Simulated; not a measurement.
# PdAu (R-3m): equation of state

How stiff is PdAu in PBE, and what volume does it want? The cell is scaled to several volumes.

Program: an electronic-structure code. These are calculated values, not measurements. Logs are shortened: lines on timing, memory, paths and dates and some standing lists are left out, and cuts for length are marked.

### Step 1. The crystal as given

Symmetry: R-3m, No. 166, trigonal system. Conventional cell: a = 2.852 Å, b = 2.852 Å, c = 13.836 Å, α = 90.00°, β = 90.00°, γ = 120.00°. Au (site symmetry -3m) has 6 Pd at 2.83 Å and 6 Au at 2.85 Å as nearest neighbours. Around Pd (site symmetry -3m) lie 6 Au at 2.83 Å and 6 Pd at 2.85 Å.

The cell comes from a database or a generator and needn't be the stable form of this composition.

### Step 2. Equation of state, PBE

Potentials or basis: all-electron LAPW, scalar-relativistic.

This step only gathers the single runs of the series.

Results:

```yaml
Equilibrium_volume: 16.59 Å³/atom
Bulk_modulus_at_fixed_shape_and_positions: 154 GPa
Pressure_derivative_of_the_bulk_modulus: 5.8
```

Energy against volume, from the lowest point:
| volume (Å³/atom) | energy (meV/atom) |
| --- | --- |
| 15.274 | 59.98 |
| 15.599 | 32.38 |
| 15.924 | 13.91 |
| 16.249 | 3.45 |
| 16.573 | 0.00 |
| 16.898 | 2.70 |
| 17.223 | 10.79 |

Caveat: the cell was scaled at fixed shape and fractional positions, which overstates the stiffness of a crystal with free parameters, most of all of layers and chains.

The PBE equation of state behind this (2 atoms in its input) took 16 min (wall time) on one thread of Arm Neoverse N1. The host was shared, so the time is rough. The program was a development build.
